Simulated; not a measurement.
**Debugging a calculation of FeCo$_{3}$**

Intended: FeCo$_{3}$, PBEsol, plane waves and PAW. The input:

```yaml
crystal:
  lattice:
    - [3.53570262, 0.0, 0.0]
    - [0.0, 3.53570262, 0.0]
    - [0.0, 0.0, 3.53570262]
  atoms:
    - { symbol: Fe, position: [0.0, 0.0, 0.0], spin: 2.85 }
    - { symbol: Co, position: [0.5, 0.5, 0.0], spin: 1.83 }
    - { symbol: Co, position: [0.5, 0.0, 0.5], spin: 1.83 }
    - { symbol: Co, position: [0.0, 0.5, 0.5], spin: 1.83 }
basis:
  ecutwfc: 420
kpoints:
  mp_grid: { grid: [1, 1, 1] }
hamiltonian:
  xc: pbesol
scf:
  occupations: { method: gaussian, width: 0.1 }
output:
  forces: true
  stress: true
  eigenvalues: true
  populations: true
magnetization:
  spin_polarized: true
```

Command:

```bash
dft run input.yaml --threads 1 --pin off --max-ram 2560MiB --backend cpu --events-out ev --progress --plain --runs-dir out
```

From the log (HF is the Harris–Foulkes energy, dr2 the density residual in eV):

```text
Space group: Pm-3m (ITA 221), of the structure as read, at distance tolerance 3.5e-5 Å
k-points: 1
PAW frozen core: Fe, regenerated for the run's functional, and the local potential with it (the file was generated under x = pbe(κ = 0.804, μ = 0.2195), c = pbe(β = 0.0667))
PAW frozen core: Co, regenerated for the run's functional, and the local potential with it (the file was generated under x = pbe(κ = 0.804, μ = 0.2195), c = pbe(β = 0.0667))
Initial density: superposition of atomic densities
Starting moments: Σ|m| = 8.34 μB on 4 of 4 sites
SCF iter   1: HF=-19719.827022 eV  Δρ=2.28e-1 (↑1.06e-1 ↓2.28e-1) dr2=4.78e0  dr2_m=1.09e1  M=13.000 μB ∫|m|=13.022 μB
spin=Collinear: Resta preconditioning applied to the charge; magnetization (m = ρ↑ − ρ↓) channel mixes plain (no charge-response kernel on spin).
SCF iter   2: HF=-19717.273031 eV  Δρ=9.18e-2 (↑9.18e-2 ↓8.15e-2) dr2=1.20e-1  dr2_m=2.97e0  M=13.000 μB ∫|m|=13.014 μB
SCF iter   3: HF=-19720.918782 eV  Δρ=4.49e-2 (↑3.46e-2 ↓4.49e-2) dr2=4.95e-2  dr2_m=6.22e-1  M=12.944 μB ∫|m|=12.960 μB
SCF iter   4: HF=-19721.895526 eV  Δρ=5.06e-2 (↑1.61e-2 ↓5.06e-2) dr2=7.18e-1  dr2_m=3.13e-1  M=11.460 μB ∫|m|=11.483 μB
   ...
SCF iter  21: HF=-19722.473115 eV  Δρ=8.40e-6 (↑3.17e-6 ↓8.40e-6) dr2=2.80e-8  dr2_m=4.50e-9  M=11.000 μB ∫|m|=11.024 μB
SCF iter  22: HF=-19722.473115 eV  Δρ=5.93e-6 (↑2.82e-6 ↓5.93e-6) dr2=1.80e-8  dr2_m=2.65e-9  M=11.000 μB ∫|m|=11.024 μB
SCF iter  23: F=-19722.473115 eV  HF=-19722.473115 eV  Δρ=5.43e-6 (↑6.82e-7 ↓5.43e-6) dr2=1.72e-8  dr2_m=2.65e-9  M=11.000 μB ∫|m|=11.024 μB
SCF 1 converged in 23 iterations: F = -19722.473115 eV  dr2 = 1.72e-8
SCF converged after 23 iterations
Magnetization: 11.0000 μB (39.0000 up, 28.0000 down)
Absolute magnetization: 11.0238 μB (∫|ρ↑−ρ↓|, with the PAW one-centre terms)
Per-site moments (μB) at R_I (Å): [(3.2365, 1.0312), (2.2759, 1.0312), (2.2759, 1.0312), (2.2759, 1.0312)]
Free energy (F): -19722.473115 eV
E sigma→0 (E₀):  -19722.434549 eV
Entropy (-TS):   -0.077131 eV (-19.283 meV/atom)
Fermi energy:    20.355816 eV
--- Forces (eV/Å), atoms counted from 1 ---
  atom   1  Fe     0.00000000     0.00000000    -0.00000000
  atom   2  Co     0.00000000    -0.00000000     0.00000000
  atom   3  Co     0.00000000     0.00000000     0.00000000
  atom   4  Co     0.00000000    -0.00000000     0.00000000
--- Stress (GPa, compression-positive) ---
       17.462171      -0.000000       0.000000
       -0.000000      17.462171       0.000000
        0.000000       0.000000      17.462171
  P = ⅓ Tr σ = 17.4622 GPa (174.622 kbar)
```

Task: What is the cause?
A. Starting moments far too small
B. One k-point for a metal
C. Spin-orbit coupling without non-collinear spin
D. A charge on a gapped cell under fixed occupations
E. Cartesian positions typed as fractional ones

Result: B. One point can't sample a Fermi surface. The cure is a converged mesh.

Fix (which also takes the starting moments of the reference run):

```diff
 crystal:
   atoms:
-    - { symbol: Fe, position: [0.0, 0.0, 0.0], spin: 2.85 }
-    - { symbol: Co, position: [0.5, 0.5, 0.0], spin: 1.83 }
-    - { symbol: Co, position: [0.5, 0.0, 0.5], spin: 1.83 }
-    - { symbol: Co, position: [0.0, 0.5, 0.5], spin: 1.83 }
+    - { symbol: Fe, position: [0.0, 0.0, 0.0], spin: 2.89 }
+    - { symbol: Co, position: [0.5, 0.5, 0.0], spin: 1.87 }
+    - { symbol: Co, position: [0.5, 0.0, 0.5], spin: 1.87 }
+    - { symbol: Co, position: [0.0, 0.5, 0.5], spin: 1.87 }
 kpoints:
-  mp_grid: { grid: [1, 1, 1] }
+  mp_grid: { grid: [12, 12, 12] }
```

The mended run converges, with a pressure of -8.48 GPa, no gap, site moments (μB) Fe +2.59, Co +1.66 (×3). The faulty run's energy lay 1.31 eV per atom higher. The faulty run also carried warnings: stability check not made.

The mended run took 32 s on 1 thread of Oxide Virtual Turin-like Processor (Zen 5), with other jobs on the host, peak memory 0.64 GiB.